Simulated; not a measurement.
# GaSb (P1): convergence with dr2 threshold

Aim: find how far dr2 threshold must go before the results for GaSb settle, at PBE. This setting moves, with any that are tied to it; all else stays.

Everything below comes from runs of the program. Logs are shortened: lines on timing, memory, paths and dates and some standing lists are left out, and cuts for length are marked.

## (1) The cell of the first run

The typed cell holds 2 atoms: a = 4.326 Å, b = 4.326 Å, c = 4.326 Å, α = 60.00°, β = 60.00°, γ = 60.00°.

The cell isn't the ideal one: atoms moved at random, drawn with an rms of 0.02 Å.

## (2) With dr2 threshold 0.001

Input file input.yaml:

```yaml
crystal:
  lattice:
    - [0.0, 3.059, 3.059]
    - [3.059, 0.0, 3.059]
    - [3.059, 3.059, 0.0]
  atoms:
    - { symbol: Sb, position: [0.753513, 0.745937, 0.750409] }
    - { symbol: Ga, position: [0.000166, 0.001771, -0.001648] }
kpoints:
  mp_grid: { grid: [5, 5, 5] }
scf:
  occupations: { method: fermi_dirac, width: 0.05 }
  convergence: { dr2_threshold: 0.001 }
hamiltonian:
  xc: pbe
  pseudopotentials: { kind: all_electron, lapw: { basis_error: 0.001 } }
output:
  forces: true
  stress: true
  eigenvalues: true
```

Potentials or basis: all-electron LAPW, scalar-relativistic.

On the command line:

```bash
dft run input.yaml --threads 1 --pin off --max-ram 3072MiB --backend cpu --events-out ev --progress --plain --runs-dir out
```

It took 57 s on 1 thread of Intel Xeon at 2.50GHz (Skylake/Cascade Lake), shared host; peak memory 0.4 GiB.

What came out:

```
Free energy            : -229268.2759 eV
Pressure               : 2.5 GPa
Largest force          : 0.167 eV/Å
Band gap on the k mesh : none (metal or under the smearing width)
```

## (3) With dr2 threshold 0.0001

Changes to input.yaml since step 2:

```diff
@@ -12,3 +12,3 @@
   occupations: { method: fermi_dirac, width: 0.05 }
-  convergence: { dr2_threshold: 0.001 }
+  convergence: { dr2_threshold: 0.0001 }
 hamiltonian:
```

Potentials or basis: all-electron LAPW, scalar-relativistic.

On the command line:

```bash
dft run input.yaml --threads 1 --pin off --max-ram 3072MiB --backend cpu --events-out ev --progress --plain --runs-dir out
```

It took 57 s on 1 thread of Intel Xeon at 2.50GHz (Skylake/Cascade Lake), shared host; peak memory 0.41 GiB.

Results:

| Quantity | Value |
| --- | --- |
| Free energy | -229268.2759 eV |
| Pressure | 2.5 GPa |
| Largest force | 0.167 eV/Å |
| Band gap on the k mesh | none (metal or under the smearing width) |

## (4) With dr2 threshold 1e-05

Changes to input.yaml since step 3:

```diff
@@ -12,3 +12,3 @@
   occupations: { method: fermi_dirac, width: 0.05 }
-  convergence: { dr2_threshold: 0.0001 }
+  convergence: { dr2_threshold: 1.0e-05 }
 hamiltonian:
```

On the command line:

```bash
dft run input.yaml --threads 1 --pin off --max-ram 3072MiB --backend cpu --events-out ev --progress --plain --runs-dir out
```

Run time: 59 s. Hardware: 1 thread of Intel Xeon at 2.50GHz (Skylake/Cascade Lake), shared host; peak memory 0.41 GiB.

Results:

```
Free energy            : -229268.2759 eV
Pressure               : 2.5 GPa
Largest force          : 0.167 eV/Å
Band gap on the k mesh : none (metal or under the smearing width)
```

## (5) With dr2 threshold 1e-06

Changes to input.yaml since step 4:

```diff
@@ -12,3 +12,3 @@
   occupations: { method: fermi_dirac, width: 0.05 }
-  convergence: { dr2_threshold: 1.0e-05 }
+  convergence: { dr2_threshold: 1.0e-06 }
 hamiltonian:
```

On the command line:

```bash
dft run input.yaml --threads 1 --pin off --max-ram 3072MiB --backend cpu --events-out ev --progress --plain --runs-dir out
```

Wall time 58 s (1 thread of Intel Xeon at 2.50GHz (Skylake/Cascade Lake), shared host); peak memory 0.41 GiB.

Results:

```
Free energy            : -229268.2759 eV
Pressure               : 2.5 GPa
Largest force          : 0.167 eV/Å
Band gap on the k mesh : none (metal or under the smearing width)
```

## (6) With dr2 threshold 1e-07

Changes to input.yaml since step 5:

```diff
@@ -12,3 +12,3 @@
   occupations: { method: fermi_dirac, width: 0.05 }
-  convergence: { dr2_threshold: 1.0e-06 }
+  convergence: { dr2_threshold: 1.0e-07 }
 hamiltonian:
```

Potentials or basis: all-electron LAPW, scalar-relativistic.

On the command line:

```bash
dft run input.yaml --threads 1 --pin off --max-ram 3072MiB --backend cpu --events-out ev --progress --plain --runs-dir out
```

It took 62 s on 1 thread of Intel Xeon at 2.50GHz (Skylake/Cascade Lake), shared host; peak memory 0.41 GiB.

What came out:

| Property | Result |
| --- | --- |
| Free energy | -229268.2759 eV |
| Pressure | 2.5 GPa |
| Largest force | 0.167 eV/Å |
| Band gap on the k mesh | none (metal or under the smearing width) |

## (7) With dr2 threshold 1e-08

Changes to input.yaml since step 6:

```diff
@@ -12,3 +12,3 @@
   occupations: { method: fermi_dirac, width: 0.05 }
-  convergence: { dr2_threshold: 1.0e-07 }
+  convergence: { dr2_threshold: 1.0e-08 }
 hamiltonian:
```

On the command line:

```bash
dft run input.yaml --threads 1 --pin off --max-ram 3072MiB --backend cpu --events-out ev --progress --plain --runs-dir out
```

It took 64 s on 1 thread of Intel Xeon at 2.50GHz (Skylake/Cascade Lake), shared host; peak memory 0.41 GiB.

It converged, with:

```
Free energy            : -229268.2759 eV
Pressure               : 2.5 GPa
Largest force          : 0.167 eV/Å
Band gap on the k mesh : none (metal or under the smearing width)
```

## (8) With dr2 threshold 1e-10

Changes to input.yaml since step 7:

```diff
@@ -12,3 +12,3 @@
   occupations: { method: fermi_dirac, width: 0.05 }
-  convergence: { dr2_threshold: 1.0e-08 }
+  convergence: { dr2_threshold: 1.0e-10 }
 hamiltonian:
```

Potentials or basis: all-electron LAPW, scalar-relativistic.

On the command line:

```bash
dft run input.yaml --threads 1 --pin off --max-ram 3072MiB --backend cpu --events-out ev --progress --plain --runs-dir out
```

Standard output:

```text
Warning: RAYON_NUM_THREADS=1 ignored (pool sized by the plan → 1); use --threads N
LAPW: plane waves up to 8.627 Å⁻¹, error target 1.0e-3 eV per atom; small_component_spin mean_spin; Ga in spheres of 1.289 Å, 21 of its electrons in bands, Dirac shells []; Sb in spheres of 1.339 Å, 23 of its electrons in bands, Dirac shells [] (how accurate: hamiltonian.pseudopotentials.lapw.basis_error, Limitations)
Engine: dft, x86_64-unknown-linux-gnu
Pseudopotentials: kind: all_electron
Pseudopotential: Sb, LAPW, valence charge 23, lapw/all_electron/scalar/gaussian/Sb, Koelling and Harmon's equation, gaussian nucleus
Pseudopotential: Ga, LAPW, valence charge 21, lapw/all_electron/scalar/gaussian/Ga, Koelling and Harmon's equation, gaussian nucleus
Functional definition: PBE
  parameter kappa = 0.804
  parameter beta = 0.06672455060314922
  exchange = pbe_x(kappa = kappa, mu = beta*pi^2/3)
  correlation = pbe_c(beta = beta)
Crystal: 2 atoms, lattice volume = 57.249 Å³
Basis set: ecut = 283.5692683982442 eV, 609 PW (Γ), exchange–correlation at level 2
Bands: 27, of which v1, the nominal top of the filled ones, is band 22 counted from 1 (21 counted from 0)
Symmetry: 1 space group operations
Space group: P1 (ITA 1), of the structure as read, at distance tolerance 3.9e-5 Å
k-points: 63 of 125 (time reversal used)
Non-local potential: Sb, projectors of the file, none
Non-local potential: Ga, projectors of the file, none
Initial density: superposition of atomic densities (chi_scale 0.1, normalization cell, long waves kept (reshape's long-wave potential 0.00 eV rms))
Initial wavefunctions: plane waves of lowest kinetic energy (no species holds an atomic orbital)
[... 12 lines left out ...]
SCF iter   8: F=—  HF=-229268.275884 eV  |F-HF|=—  |Δ(HF+E_count)|=   1.09e-7  Δρ=1.50e-6  dr2=1.26e-9  ethr=7.72e-11  ⟨swp⟩=3.0  Hψ=4987  notcnv=0
SCF iter   9: F=-229268.275884 eV  HF=-229268.275884 eV  |F-HF|=4.66e-10  |Δ(HF+E_count)|=   5.85e-9  Δρ=1.19e-7  dr2=7.19e-12  ethr=2.86e-12  ⟨swp⟩=3.0  Hψ=4987  notcnv=0
SCF 1 converged in 9 iterations: F = -229268.275884 eV  dr2 = 7.19e-12
SCF converged after 9 iterations
Free energy (F): -229268.275884 eV
Harris-Foulkes:  -229268.275884 eV  (|F-HF|=4.66e-10)
Internal energy: -229268.274217 eV  (E = F + TS)
E sigma→0 (E₀):  -229268.275050 eV
Entropy (-TS):   -0.001667 eV (-0.834 meV/atom)
Fermi energy:    9.871398 eV
--- Per-component energies (eV) ---
  E_band       = -1770.393649
  E_kinetic    = 239813.804581
  E_xc         = -6703.778438
  E_electrostatic = -462378.300360  (all electrons and nuclei)
  E_smearing   = -0.001667  (= −TS)
  E_closure    = 0.000000  (closes the sum)
  E_atoms      = -229261.009040  (free atoms, spherical and without spin; not in F)
  Σ components = -229268.275884   (vs F -229268.275884, Δ=0.00e0)
  Basis errors (estimates in eV, not in F): energy 4.3e-4 per atom: plane waves 3.9e-4 (2.3e-4 summed), levels above the bands 5.5e-66, relativity 2.9e-8, radial functions 4.2e-5, core shells 5.8e-8; eigenvalues (radial functions only) 7.3e-7; not estimated: angular momenta, meshes, grids; target (lapw.basis_error) 1.0e-3; muffin-tin radii Ga 1.289 Å, Sb 1.339 Å
--- Forces (eV/Å), atoms counted from 1 ---
  atom   1  Sb     0.08997532    -0.12553877     0.06297896
  atom   2  Ga    -0.08997538     0.12553876    -0.06297898
  max |Σ_I F_I| component: 5.94e-8 eV/Å
--- Stress (GPa, compression-positive) ---
        2.537598      -0.171622       0.356821
       -0.171622       2.538961      -0.252573
        0.356821      -0.252573       2.536863
  P = ⅓ Tr σ = 2.5378 GPa (25.378 kbar)
--- Band table (eV; the first three rows and the last of 63) ---
  k-point 0: bands = ["-134.1481", "-134.0824", "-87.1179", "-87.1173", "-87.1172", "-84.8133", "-84.8125", "-84.8105", "-18.9511", "-18.9485", "-18.9478", "-18.9299", "-18.9297", "-5.2116", "-5.2095", "-5.2090", "-5.1613", "-5.1613", "-1.6804", "9.7248", "9.8170", "9.8341", "9.8466", "12.5373", "12.5595", "12.6318", "15.6159"]
  k-point 1: bands = ["-134.1481", "-134.0824", "-87.1179", "-87.1173", "-87.1172", "-84.8133", "-84.8125", "-84.8105", "-18.9502", "-18.9480", "-18.9471", "-18.9297", "-18.9294", "-5.2197", "-5.2068", "-5.2051", "-5.1618", "-5.1618", "-1.2793", "6.5686", "9.2205", "9.3097", "10.7267", "13.2182", "13.3155", "14.2408", "17.0256"]
  k-point 2: bands = ["-134.1480", "-134.0824", "-87.1179", "-87.1173", "-87.1172", "-84.8133", "-84.8125", "-84.8105", "-18.9492", "-18.9471", "-18.9459", "-18.9292", "-18.9287", "-5.2355", "-5.2007", "-5.1994", "-5.1616", "-5.1614", "-0.3197", "3.9333", "8.6717", "8.7617", "10.2569", "13.5007", "13.6309", "16.3659", "17.7135"]
  k-point 62: bands = ["-134.1480", "-134.0824", "-87.1179", "-87.1173", "-87.1172", "-84.8133", "-84.8125", "-84.8105", "-18.9489", "-18.9461", "-18.9454", "-18.9293", "-18.9285", "-5.2427", "-5.1956", "-5.1947", "-5.1637", "-5.1619", "0.1998", "3.5623", "6.7269", "8.2133", "11.5527", "13.8489", "14.6860", "16.4929", "17.4662"]
```

It took 72 s on 1 thread of Intel Xeon at 2.50GHz (Skylake/Cascade Lake), shared host; peak memory 0.41 GiB.

What came out:

- Free energy: -229268.2759 eV
- Pressure: 2.5 GPa
- Largest force: 0.167 eV/Å
- Band gap on the k mesh: none (metal or under the smearing width)

## (9) Summary

```csv
dr2 threshold,"energy less the tightest run, at zero smearing (meV/atom)",SCF cycles,CPU time (s),peak memory (GiB)
0.001,0.00,6,55,0.4
0.0001,0.00,6,56,0.41
1e-05,0.00,6,57,0.41
1e-06,0.00,6,56,0.41
1e-07,0.00,7,61,0.41
1e-08,0.00,8,64,0.41
1e-10,0.00,9,71,0.41
```

Against the tightest run, the energy stays within 1 meV/atom from 0.001 on. The tightest run that finished is the yardstick and may itself not be fully converged.

Caveats: the k mesh is thin for a metal, which can move the energy by tens of meV per atom.
